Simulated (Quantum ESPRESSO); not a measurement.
LaH3:

```
La H
1.0
     0.00000    2.78648    2.78648
     2.78648    0.00000    2.78648
     2.78648    2.78648    0.00000
La H
1 3
Direct
  0.00000 0.00000 0.00000
  0.25000 0.25000 0.25000
  0.75000 0.75000 0.75000
  0.50000 0.50000 0.50000
```

The cell comes from a database or a generator and needn't be the stable form of this composition.

- Program: Quantum ESPRESSO 7.5
- Task: single point
- Functional: PBE
- Potentials or basis: SSSP 1.3 efficiency PBE
- Cutoff: 816 eV
- Density cutoff: 6531 eV
- k mesh: 8 × 8 × 8
- Occupations: fermi-dirac, width 0.05 eV
- Spin: no spin polarisation

On this cell: pressure 0.0 GPa; largest force zero by symmetry; band gap on the k mesh none (metal or under the smearing width).

The same run follows on a disturbed copy (atoms moved at random, drawn with an rms of 0.05 Å):

```
La H
1.0
     0.00000    2.78648    2.78648
     2.78648    0.00000    2.78648
     2.78648    2.78648    0.00000
La H
1 3
Direct
  0.99539 0.00270 0.00574
  0.23309 0.26293 0.24473
  0.73854 0.76496 0.75413
  0.50580 0.50244 0.50080
```

Q: What changes?

A: The energy (extrapolated to zero smearing) moves by +2.5 meV/atom; pressure 0.1 GPa; largest force 0.201 eV/Å; band gap on the k mesh none (metal or under the smearing width).

Forces in eV/Å, atoms in the order of the input:
```
La   0.059 -0.180 -0.009
H    0.001  0.196  0.044
H   -0.095  0.065 -0.019
H    0.035 -0.082 -0.015
```

Stress tensor (GPa, compression positive):
```
0.09 0.10 0.22
0.10 0.05 0.16
0.22 0.16 0.11
```

Time and hardware: of two timed runs behind this (PBE single point; inputs of 4 atoms), the shorter took 88 s of wall time and the longer 5 min, on one thread of Arm Neoverse V1. Launch command of the longer: `OMP_NUM_THREADS=1 pw.x -in pw.in > pw.out`. The hosts were shared, so the times are rough.
